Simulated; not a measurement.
Level of theory: DFT PBE, scalar-relativistic, plane waves, PAW. Settings: cutoff 420 eV, Γ-centred meshes spaced at most about 0.3 Å⁻¹, and about 0.25 Å⁻¹ or finer for metals (2π included), Gaussian smearing. No spin polarisation in the final relaxations.

All energies are static (0 K, no zero-point motion). Lower structures may exist.

Question: Order these relaxed structures of ZrTiN2 by energy, lowest first, with the energy over the lowest of them.
A.

Space group R-3m:H (No. 166). a = 3.138 Å, b = 3.138 Å, c = 15.299 Å, α = 90.00°, β = 90.00°, γ = 120.00°
```csv
atom,site,symmetry,x,y,z
Zr,3b,-3m,0.6667,0.3333,0.8333
Ti,3a,-3m,0.0000,0.0000,0.0000
N,6c,3m,0.0000,0.0000,0.7445
```

B.

Space group P4/mmm (No. 123). a = 3.151 Å, b = 3.151 Å, c = 4.435 Å, α = 90.00°, β = 90.00°, γ = 90.00°
```
atom  site  symmetry       x       y       z
  Zr    1a     4/mmm  0.0000  0.0000  0.0000
  Ti    1d     4/mmm  0.5000  0.5000  0.5000
   N    1b     4/mmm  0.0000  0.0000  0.5000
   N    1c     4/mmm  0.5000  0.5000  0.0000
```

C.

Space group Pmn2_1 (No. 31). a = 3.386 Å, b = 6.784 Å, c = 4.766 Å, α = 90.00°, β = 90.00°, γ = 90.00°
| atom | site | symmetry | x | y | z |
| --- | --- | --- | --- | --- | --- |
| Zr | 2a | m.. | 0.0000 | 0.6333 | 0.3786 |
| Ti | 2a | m.. | 0.0000 | 0.1198 | 0.3735 |
| N | 2a | m.. | 0.0000 | 0.8905 | 0.6403 |
| N | 2a | m.. | 0.5000 | 0.6373 | 0.1076 |

Answer: A (0 meV/atom), B (27 meV/atom), C (294 meV/atom). Forms: A Zr and Ti ordered on rock salt sites, R-3m; B Zr and Ti ordered on rock salt sites, P4/mmm; C Zr and Ti ordered on zinc blende sites, Pmn2_1. Counting N atoms around Ti and Zr (those within 1.25 times the shortest such distance or 1.15 times the sum of covalent radii): A has Zr 6, Ti 6; B has Zr 6, Ti 6; C has Zr 4, Ti 4.

The R-3m cell at 10.9 Å³/atom was relaxed from a Materials Project cell. The P4/mmm cell at 11.0 Å³/atom was relaxed from a Materials Project cell. Some structure types and database cells were kept out of the candidates from the start, so a known form may be missing.

Timing: 3 of the runs behind this (PBE cell relaxation; inputs of 4 to 8 atoms) took 70 s to 5.6 min of wall time each, on one thread of Intel Xeon Platinum 8259CL (Skylake/Cascade Lake). Launch command: `dft run input.yaml --threads 1 --pin off --max-ram 2560MiB --backend cpu --events-out ev --progress --plain --runs-dir out`. The hosts were shared, and the program was a development build.
